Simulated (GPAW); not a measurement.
InTe:

```xyz
2
Lattice="0.0000 3.0800 3.0800 3.0800 0.0000 3.0800 3.0800 3.0800 0.0000" Properties=species:S:1:pos:R:3 pbc="T T T"
Te    3.0800    3.0800    3.0800
In    0.0000    0.0000    0.0000
```

```yaml
Program: GPAW 26.7.0
Task: relaxation of cell and atoms
Functional: LDA
Potentials_or_basis: the program's PAW data sets (release 1.2.1) made for this functional
Cutoff: 600 eV
Basis: pw
k_mesh: 8 × 8 × 8
Occupations: fermi-dirac, width 0.05 eV
Spin: no spin polarisation
```

At the start: pressure -1.7 GPa; volume 29.22 Å³/atom.

How do energy, volume and symmetry change on relaxing?

Over 3 steps the energy falls by 5.2 meV/atom and the volume is 28.18 Å³/atom (-3.5 %); space group Fm-3m (No. 225, to 0.05 Å).

The path:
```csv
step,energy change (eV),largest force (eV/Å),pressure (GPa),volume (Å³)
1,0.0000,0.0000,-1.68,58.44
2,-0.0036,0.0000,-1.38,58.05
3,-0.0105,0.0000,0.08,56.36
```

Final structure:
```cif
data_structure
_symmetry_space_group_name_H-M 'P 1'
_symmetry_Int_Tables_number 1
_cell_length_a 4.3037
_cell_length_b 4.3037
_cell_length_c 4.3037
_cell_angle_alpha 60.000
_cell_angle_beta 60.000
_cell_angle_gamma 60.000
_cell_volume 56.36
loop_
_atom_site_label
_atom_site_type_symbol
_atom_site_fract_x
_atom_site_fract_y
_atom_site_fract_z
_atom_site_occupancy
Te1 Te 0.50000 0.50000 0.50000 1
In1 In 0.00000 0.00000 0.00000 1
```

Caveat: the real-space grid changes only in steps as the cell moves.

The LDA cell relaxation behind this (2 atoms in its input) needed 44 s on one thread of Intel Xeon Platinum 8375C (Ice Lake). The host was shared, so the time is rough.
